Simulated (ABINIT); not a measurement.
# Li (Im-3m) in ABINIT: notebook

The runs below take Li through equation of state, with AM05, BLYP, rPW86PBE, BP86+D2.

All numbers are computed with ABINIT 10.8.3 (patched build); they aren't measurements. Logs are shortened: lines on timing, memory, paths and dates and some standing lists are left out, and cuts for length are marked. The log counts tension as positive stress, the text compression.

## 1. The crystal as given

Symmetry: Im-3m, No. 229, cubic system. Conventional cell: a = 3.509 Å, b = 3.509 Å, c = 3.509 Å, α = 90.00°, β = 90.00°, γ = 90.00°. Li (site symmetry m-3m) is surrounded by 8 Li at 3.04 Å.

## 2. Equation of state, AM05

run.abi

```
ndtset 7
getwfk -1
scalecart1 3*0.9795861087
scalecart2 3*0.9864848297
scalecart3 3*0.9932883884
scalecart4 3*1.0000000000
scalecart5 3*1.0066227096
scalecart6 3*1.0131594038
scalecart7 3*1.0196128224

pp_dirpath "./"
pseudos "Li.GGA_PBE-JTH.xml"

acell 3*1.0 Angstrom
rprim
    -1.7546500000     1.7546500000     1.7546500000
     1.7546500000    -1.7546500000     1.7546500000
     1.7546500000     1.7546500000    -1.7546500000
ntypat 1
znucl 3
natom 1
typat 1
xred
     0.0000000000     0.0000000000     0.0000000000

ecut 15.0
pawecutdg 30.0

kptopt 1
ngkpt 11 11 11
nshiftk 1
shiftk 0.0 0.0 0.0

ixc -120135

nband 6
occopt 3
tsmear 0.05 eV

nstep 100
tolvrs 1.0e-9

iomode 3
prtwf 1
prtden 0
prteig 0
prtebands 0
enunit 2
```

Potentials or basis: JTH PAW PBE v2.0.

Run with:

```console
$ abinit run.abi > log 2>&1
```

run.abo:

```text
.Version 10.8.3 of ABINIT
 DATASET    1 : space group Im -3 m (#229); Bravais cI (body-center cubic)
================================================================================
 Values of the parameters that define the memory need for DATASET  1.
     intxc =       0    ionmov =       0      iscf =      17    lmnmax =       9
     lnmax =       5     mgfft =      20  mpssoang =       2    mqgrid =    3001
     natom =       1  nloc_mem =       2    nspden =       1   nspinor =       1
    nsppol =       1      nsym =      48    n1xccc =       1    ntypat =       1
    occopt =       3   xclevel =       2
       mpw =         392          nfft =        8000          nkpt =          56
 PAW method is used; the additional fine FFT grid is defined by:
   mgfftf=        30    nfftf =     27000
================================================================================
================================================================================
[... 71 lines left out ...]
 DATASET    7 : space group Im -3 m (#229); Bravais cI (body-center cubic)
================================================================================
 Values of the parameters that define the memory need for DATASET  7.
     intxc =       0    ionmov =       0      iscf =      17    lmnmax =       9
     lnmax =       5     mgfft =      24  mpssoang =       2    mqgrid =    3001
     natom =       1  nloc_mem =       2    nspden =       1   nspinor =       1
    nsppol =       1      nsym =      48    n1xccc =       1    ntypat =       1
    occopt =       3   xclevel =       2
       mpw =         444          nfft =       13824          nkpt =          56
 PAW method is used; the additional fine FFT grid is defined by:
   mgfftf=        30    nfftf =     27000
================================================================================
================================================================================

--------------------------------------------------------------------------------
------------- Echo of variables that govern the present computation ------------
--------------------------------------------------------------------------------
 -outvars: echo values of preprocessed input variables --------
            acell      1.8897261259E+00  1.8897261259E+00  1.8897261259E+00 Bohr
              amu      6.94100000E+00
             ecut      1.50000000E+01 Hartree
           enunit           2
           getwfk          -1
                       outvar_i_n : Printing only first  50 k-points.
              ixc     -120135
           jdtset        1    2    3    4    5    6    7
                       outvar_i_n : Printing only first  50 k-points.
         kptrlatt       11    0    0      0   11    0      0    0   11
          kptrlen1     6.18849862E+01
          kptrlen2     6.23208103E+01
          kptrlen3     6.27506226E+01
          kptrlen4     6.31746262E+01
          kptrlen5     6.35930134E+01
          kptrlen6     6.40059666E+01
          kptrlen7     6.44136589E+01
            natom           1
            nband           6
           ndtset           7
            ngfft1         20      20      20
            ngfft2         20      20      20
            ngfft3         20      20      20
            ngfft4         20      20      20
            ngfft5         24      24      24
            ngfft6         24      24      24
            ngfft7         24      24      24
          ngfftdg          30      30      30
             nkpt          56
            nstep         100
             nsym          48
           ntypat           1
                       prtocc : prtvol=0, do not print more k-points.
           occopt           3
        pawecutdg      3.00000000E+01 Hartree
         pawxcdev           0
           prtden           0
        prtebands           0
           prteig           0
            rprim1    -1.7188307656E+00  1.7188307656E+00  1.7188307656E+00
                       1.7188307656E+00 -1.7188307656E+00  1.7188307656E+00
                       1.7188307656E+00  1.7188307656E+00 -1.7188307656E+00
            rprim2    -1.7309356064E+00  1.7309356064E+00  1.7309356064E+00
                       1.7309356064E+00 -1.7309356064E+00  1.7309356064E+00
                       1.7309356064E+00  1.7309356064E+00 -1.7309356064E+00
            rprim3    -1.7428734707E+00  1.7428734707E+00  1.7428734707E+00
                       1.7428734707E+00 -1.7428734707E+00  1.7428734707E+00
                       1.7428734707E+00  1.7428734707E+00 -1.7428734707E+00
            rprim4    -1.7546500000E+00  1.7546500000E+00  1.7546500000E+00
                       1.7546500000E+00 -1.7546500000E+00  1.7546500000E+00
                       1.7546500000E+00  1.7546500000E+00 -1.7546500000E+00
            rprim5    -1.7662705374E+00  1.7662705374E+00  1.7662705374E+00
                       1.7662705374E+00 -1.7662705374E+00  1.7662705374E+00
                       1.7662705374E+00  1.7662705374E+00 -1.7662705374E+00
            rprim6    -1.7777401479E+00  1.7777401479E+00  1.7777401479E+00
                       1.7777401479E+00 -1.7777401479E+00  1.7777401479E+00
                       1.7777401479E+00  1.7777401479E+00 -1.7777401479E+00
            rprim7    -1.7890636388E+00  1.7890636388E+00  1.7890636388E+00
                       1.7890636388E+00 -1.7890636388E+00  1.7890636388E+00
                       1.7890636388E+00  1.7890636388E+00 -1.7890636388E+00
          spgroup         229
           tolvrs      1.00000000E-09
           tsmear      1.83746611E-03 Hartree
            typat      1
           useylm           1
                       outvars : Printing only first  50 k-points.
            znucl        3.00000

================================================================================

 chkinp: Checking input parameters for consistency, jdtset=   1.

 chkinp: Checking input parameters for consistency, jdtset=   2.
[... 36 lines left out ...]
 getcut: wavevector=  0.0000  0.0000  0.0000  ngfft=  30  30  30
         ecut(hartree)=     30.000   => boxcut(ratio)=   2.16273

--- Pseudopotential description ------------------------------------------------
- pspini: atom type   1  psp file is ./Li.GGA_PBE-JTH.xml
 Pseudopotential format is: paw10
 basis_size (lnmax)=  5 (lmn_size=  9), orbitals=   0   0   0   1   1
 Spheres core radius: rc_sph= 1.60264751
 Shapefunction is BESSEL type: shapef(r,l)=aa(1,l)*jl(q(1,l)*r)+aa(2,l)*jl(q(2,l)*r)
 Radius for shape functions =  1.30023672
 Compensation charge density is not taken into account in XC energy/potential

   1.71693665E+01                                ecore*ucvol(ha*bohr**3)
--------------------------------------------------------------------------------

================================================================================

--- !BeginCycle
iteration_state: {dtset: 1, }
solver: {iscf: 17, nstep: 100, nline: 4, wfoptalg: 10, }
tolerances: {tolvrs: 1.00E-09, }
...
[... 635 lines left out ...]
 getcut: wavevector=  0.0000  0.0000  0.0000  ngfft=  24  24  24
         ecut(hartree)=     15.000   => boxcut(ratio)=   2.38113

 getcut : COMMENT -
  Note that boxcut > 2.2 ; recall that boxcut=Gcut(box)/Gcut(sphere) = 2
  is sufficient for exact treatment of convolution.
  Such a large boxcut is a waste : you could raise ecut
  e.g. ecut=   21.261740 Hartrees makes boxcut=2

 Fine grid specifications (used for densities):

 getcut: wavevector=  0.0000  0.0000  0.0000  ngfft=  30  30  30
         ecut(hartree)=     30.000   => boxcut(ratio)=   2.10464
--------------------------------------------------------------------------------
[... 155 lines left out ...]
 getcut: wavevector=  0.0000  0.0000  0.0000  ngfft=  24  24  24
         ecut(hartree)=     15.000   => boxcut(ratio)=   2.36577

 getcut : COMMENT -
  Note that boxcut > 2.2 ; recall that boxcut=Gcut(box)/Gcut(sphere) = 2
  is sufficient for exact treatment of convolution.
  Such a large boxcut is a waste : you could raise ecut
  e.g. ecut=   20.988272 Hartrees makes boxcut=2

 Fine grid specifications (used for densities):

 getcut: wavevector=  0.0000  0.0000  0.0000  ngfft=  30  30  30
         ecut(hartree)=     30.000   => boxcut(ratio)=   2.09107
--------------------------------------------------------------------------------
[... 156 lines left out ...]
 getcut: wavevector=  0.0000  0.0000  0.0000  ngfft=  24  24  24
         ecut(hartree)=     15.000   => boxcut(ratio)=   2.35080

 getcut : COMMENT -
  Note that boxcut > 2.2 ; recall that boxcut=Gcut(box)/Gcut(sphere) = 2
  is sufficient for exact treatment of convolution.
  Such a large boxcut is a waste : you could raise ecut
  e.g. ecut=   20.723432 Hartrees makes boxcut=2

 Fine grid specifications (used for densities):

 getcut: wavevector=  0.0000  0.0000  0.0000  ngfft=  30  30  30
         ecut(hartree)=     30.000   => boxcut(ratio)=   2.07783
--------------------------------------------------------------------------------
[... 128 lines left out ...]
-Cartesian components of stress tensor (GPa)         [Pressure= -1.2175E+00 GPa]
- sigma(1 1)=  1.21750757E+00  sigma(3 2)=  0.00000000E+00
- sigma(2 2)=  1.21750757E+00  sigma(3 1)=  0.00000000E+00
- sigma(3 3)=  1.21750757E+00  sigma(2 1)=  0.00000000E+00

== END DATASET(S) ==============================================================
================================================================================

 -outvars: echo values of variables after computation  --------
            acell      1.8897261259E+00  1.8897261259E+00  1.8897261259E+00 Bohr
           etotal1    -7.4357837166E+00
           etotal2    -7.4357947176E+00
           etotal3    -7.4357788495E+00
           etotal4    -7.4357376174E+00
           etotal5    -7.4356736761E+00
           etotal6    -7.4355885682E+00
           etotal7    -7.4354838388E+00
            fcart1    -0.0000000000E+00 -0.0000000000E+00 -0.0000000000E+00
            fcart2    -0.0000000000E+00 -0.0000000000E+00 -0.0000000000E+00
            fcart3    -0.0000000000E+00 -0.0000000000E+00 -0.0000000000E+00
            fcart4    -0.0000000000E+00 -0.0000000000E+00 -0.0000000000E+00
            fcart5    -0.0000000000E+00 -0.0000000000E+00 -0.0000000000E+00
            fcart6    -0.0000000000E+00 -0.0000000000E+00 -0.0000000000E+00
            fcart7    -0.0000000000E+00 -0.0000000000E+00 -0.0000000000E+00
            rprim1    -1.7188307656E+00  1.7188307656E+00  1.7188307656E+00
                       1.7188307656E+00 -1.7188307656E+00  1.7188307656E+00
                       1.7188307656E+00  1.7188307656E+00 -1.7188307656E+00
[... 17 lines left out ...]
                       1.7890636388E+00  1.7890636388E+00 -1.7890636388E+00
           strten1    -5.9973390163E-06 -5.9973390163E-06 -5.9973390163E-06
                       0.0000000000E+00  0.0000000000E+00  0.0000000000E+00
           strten2     3.6028417146E-06  3.6028417146E-06  3.6028417146E-06
                       0.0000000000E+00  0.0000000000E+00  0.0000000000E+00
           strten3     1.2466734566E-05  1.2466734566E-05  1.2466734566E-05
                       0.0000000000E+00  0.0000000000E+00  0.0000000000E+00
           strten4     2.0617677025E-05  2.0617677025E-05  2.0617677025E-05
                       0.0000000000E+00  0.0000000000E+00  0.0000000000E+00
           strten5     2.8141408218E-05  2.8141408218E-05  2.8141408218E-05
                       0.0000000000E+00  0.0000000000E+00  0.0000000000E+00
           strten6     3.5045648383E-05  3.5045648383E-05  3.5045648383E-05
                       0.0000000000E+00  0.0000000000E+00  0.0000000000E+00
           strten7     4.1382241220E-05  4.1382241220E-05  4.1382241220E-05
                       0.0000000000E+00  0.0000000000E+00  0.0000000000E+00
 Calculation completed.
```

Run time: 27 s. Hardware: 1 thread of Arm Neoverse V1, shared host; peak memory 0.11 GiB.

What came out:

```yaml
Equilibrium_volume: 20.70 Å³/atom
Bulk_modulus: 13.2 GPa
Pressure_derivative_of_the_bulk_modulus: 3.0
```

Energy against volume, from the lowest point:
```
volume (Å³/atom)  energy (meV/atom)
          20.312               0.30
          20.744               0.00
          21.177               0.43
          21.609               1.55
          22.041               3.29
          22.473               5.61
          22.905               8.46
```

Caveat: pressures at fixed basis lie under the slope of the energies; the PAW data sets were made with another functional, which shifts forces and pressure a little.

## 3. Equation of state, BLYP

run.abi

```
# Datasets: one volume each
ndtset 7
getwfk -1
scalecart1 3*0.9795861087
scalecart2 3*0.9864848297
scalecart3 3*0.9932883884
scalecart4 3*1.0000000000
scalecart5 3*1.0066227096
scalecart6 3*1.0131594038
scalecart7 3*1.0196128224

# Pseudopotentials
pp_dirpath "./"
pseudos "Li.GGA_PBE-JTH.xml"

# Structure
acell 3.0391429495 3.0391429495 3.0391429495 Angstrom
rprim
    -0.5773502692     0.5773502692     0.5773502692
     0.5773502692    -0.5773502692     0.5773502692
     0.5773502692     0.5773502692    -0.5773502692
ntypat 1
znucl 3
natom 1
typat 1
xred
     0.0000000000     0.0000000000     0.0000000000

# Plane-wave basis
ecut 15.0
pawecutdg 30.0

# k points
kptopt 1
ngkpt 11 11 11
nshiftk 1
shiftk 0.0 0.0 0.0

# Exchange and correlation
ixc -106131

# Bands and occupations
nband 6
occopt 3
tsmear 0.05 eV

# SCF cycle
nstep 100
tolvrs 1.0e-9

# Output
iomode 3
prtwf 1
prtden 0
prteig 0
prtebands 0
```

Potentials or basis: JTH PAW PBE v2.0.

Run with:

```console
$ abinit run.abi > log 2>&1
```

Wall time 26 s (1 thread of Arm Neoverse V1, shared host); peak memory 0.11 GiB.

It converged, with:

```
Equilibrium volume : 20.03 Å³/atom (rough: see the caveat)
Bulk modulus       : 13.7 GPa (rough)
```

Energy against volume, from the lowest point:
| volume (Å³/atom) | energy (meV/atom) |
| --- | --- |
| 20.312 | 0.00 |
| 20.744 | 0.88 |
| 21.177 | 2.44 |
| 21.609 | 4.65 |
| 22.041 | 7.44 |
| 22.473 | 10.76 |
| 22.905 | 14.57 |

Caveat: pressures at fixed basis lie under the slope of the energies; the minimum lies near or beyond the end of the volumes run; the PAW data sets were made with another functional, which shifts forces and pressure a little.

## 4. Equation of state, rPW86PBE

run.abi

```
ndtset 7
getwfk -1
scalecart1 3*0.9795861087
scalecart2 3*0.9864848297
scalecart3 3*0.9932883884
scalecart4 3*1.0000000000
scalecart5 3*1.0066227096
scalecart6 3*1.0131594038
scalecart7 3*1.0196128224

pp_dirpath "./"
pseudos "Li.GGA_PBE-JTH.xml"

acell 3*1.0 Angstrom
rprim
    -1.7546500000     1.7546500000     1.7546500000
     1.7546500000    -1.7546500000     1.7546500000
     1.7546500000     1.7546500000    -1.7546500000
ntypat 1
znucl 3
natom 1
typat 1
xred
     0.0000000000     0.0000000000     0.0000000000

ecut 408.170794 eV
pawecutdg 30.0

kptopt 1
ngkpt 11 11 11
nshiftk 1
shiftk 0.0 0.0 0.0

ixc -144130

nband 6
occopt 3
tsmear 0.05 eV

nstep 100
tolvrs 1.0e-9

iomode 3
prtwf 1
prtden 0
prteig 0
prtebands 0
enunit 1
```

Potentials or basis: JTH PAW PBE v2.0.

Run with:

```console
$ abinit run.abi > log 2>&1
```

run.abo:

```text
.Version 10.8.3 of ABINIT
 DATASET    1 : space group Im -3 m (#229); Bravais cI (body-center cubic)
================================================================================
 Values of the parameters that define the memory need for DATASET  1.
     intxc =       0    ionmov =       0      iscf =      17    lmnmax =       9
     lnmax =       5     mgfft =      20  mpssoang =       2    mqgrid =    3001
     natom =       1  nloc_mem =       2    nspden =       1   nspinor =       1
    nsppol =       1      nsym =      48    n1xccc =       1    ntypat =       1
    occopt =       3   xclevel =       2
       mpw =         392          nfft =        8000          nkpt =          56
 PAW method is used; the additional fine FFT grid is defined by:
   mgfftf=        30    nfftf =     27000
================================================================================
================================================================================
[... 71 lines left out ...]
 DATASET    7 : space group Im -3 m (#229); Bravais cI (body-center cubic)
================================================================================
 Values of the parameters that define the memory need for DATASET  7.
     intxc =       0    ionmov =       0      iscf =      17    lmnmax =       9
     lnmax =       5     mgfft =      24  mpssoang =       2    mqgrid =    3001
     natom =       1  nloc_mem =       2    nspden =       1   nspinor =       1
    nsppol =       1      nsym =      48    n1xccc =       1    ntypat =       1
    occopt =       3   xclevel =       2
       mpw =         444          nfft =       13824          nkpt =          56
 PAW method is used; the additional fine FFT grid is defined by:
[... 1208 lines left out ...]

 -outvars: echo values of variables after computation  --------
            acell      1.8897261259E+00  1.8897261259E+00  1.8897261259E+00 Bohr
           etotal1    -7.5724098442E+00
           etotal2    -7.5723721722E+00
           etotal3    -7.5723089550E+00
           etotal4    -7.5722221134E+00
           etotal5    -7.5721136119E+00
           etotal6    -7.5719852446E+00
           etotal7    -7.5718386540E+00
            fcart1    -0.0000000000E+00 -0.0000000000E+00 -0.0000000000E+00
            fcart2    -0.0000000000E+00 -0.0000000000E+00 -0.0000000000E+00
            fcart3    -0.0000000000E+00 -0.0000000000E+00 -0.0000000000E+00
            fcart4    -0.0000000000E+00 -0.0000000000E+00 -0.0000000000E+00
            fcart5    -0.0000000000E+00 -0.0000000000E+00 -0.0000000000E+00
            fcart6    -0.0000000000E+00 -0.0000000000E+00 -0.0000000000E+00
            fcart7    -0.0000000000E+00 -0.0000000000E+00 -0.0000000000E+00
            rprim1    -1.7188307656E+00  1.7188307656E+00  1.7188307656E+00
                       1.7188307656E+00 -1.7188307656E+00  1.7188307656E+00
                       1.7188307656E+00  1.7188307656E+00 -1.7188307656E+00
[... 17 lines left out ...]
                       1.7890636388E+00  1.7890636388E+00 -1.7890636388E+00
           strten1     8.7572460437E-06  8.7572460437E-06  8.7572460437E-06
                       0.0000000000E+00  0.0000000000E+00  0.0000000000E+00
           strten2     1.7888778351E-05  1.7888778351E-05  1.7888778351E-05
                       0.0000000000E+00  0.0000000000E+00  0.0000000000E+00
           strten3     2.6289744245E-05  2.6289744245E-05  2.6289744245E-05
                       0.0000000000E+00  0.0000000000E+00  0.0000000000E+00
           strten4     3.4034884479E-05  3.4034884479E-05  3.4034884479E-05
                       0.0000000000E+00  0.0000000000E+00  0.0000000000E+00
           strten5     4.1149474864E-05  4.1149474864E-05  4.1149474864E-05
                       0.0000000000E+00  0.0000000000E+00  0.0000000000E+00
           strten6     4.7654849873E-05  4.7654849873E-05  4.7654849873E-05
                       0.0000000000E+00  0.0000000000E+00  0.0000000000E+00
           strten7     5.3598838213E-05  5.3598838213E-05  5.3598838213E-05
                       0.0000000000E+00  0.0000000000E+00  0.0000000000E+00
 Calculation completed.
```

Wall time 29 s (1 thread of Arm Neoverse V1, shared host); peak memory 0.12 GiB.

Results:

* Equilibrium volume: 19.95 Å³/atom (rough: see the caveat)
* Bulk modulus: 13.9 GPa (rough)

Energy against volume, from the lowest point:
| volume (Å³/atom) | energy (meV/atom) |
| --- | --- |
| 20.312 | 0.00 |
| 20.744 | 1.03 |
| 21.177 | 2.75 |
| 21.609 | 5.11 |
| 22.041 | 8.06 |
| 22.473 | 11.55 |
| 22.905 | 15.54 |

Caveat: pressures at fixed basis lie under the slope of the energies; the minimum lies near or beyond the end of the volumes run; the PAW data sets were made with another functional, which shifts forces and pressure a little.

## 5. Equation of state, BP86+D2

Edit run.abi of step 4 so:

```diff
@@ -25,3 +25,3 @@
 
-ecut 408.170794 eV
+ecut 15.0
 pawecutdg 30.0
@@ -33,3 +33,4 @@
 
-ixc -144130
+ixc -106132
+vdw_xc 5
 
@@ -37,3 +38,3 @@
 occopt 3
-tsmear 0.05 eV
+tsmear 0.00183747
 
@@ -47,2 +48,2 @@
 prtebands 0
-enunit 1
+enunit 2
```

Run with:

```console
$ abinit run.abi > log 2>&1
```

Run time: 24 s. Hardware: 1 thread of Arm Neoverse V1, shared host; peak memory 0.12 GiB.

The run converged. Its results:

* Equilibrium volume: outside the volumes run

Energy against volume, from the lowest point:
| volume (Å³/atom) | energy (meV/atom) |
| --- | --- |
| 20.312 | 0.00 |
| 20.744 | 6.21 |
| 21.177 | 12.75 |
| 21.609 | 19.61 |
| 22.041 | 26.76 |
| 22.473 | 34.18 |
| 22.905 | 41.80 |

Caveat: the PAW data sets were made with another functional, which shifts forces and pressure a little.

## 6. Against experiment

Step 2. The cell as given is a measured one (21.61 Å³/atom); AM05 puts the equilibrium volume -4.2 % from it, thermal expansion not counted.
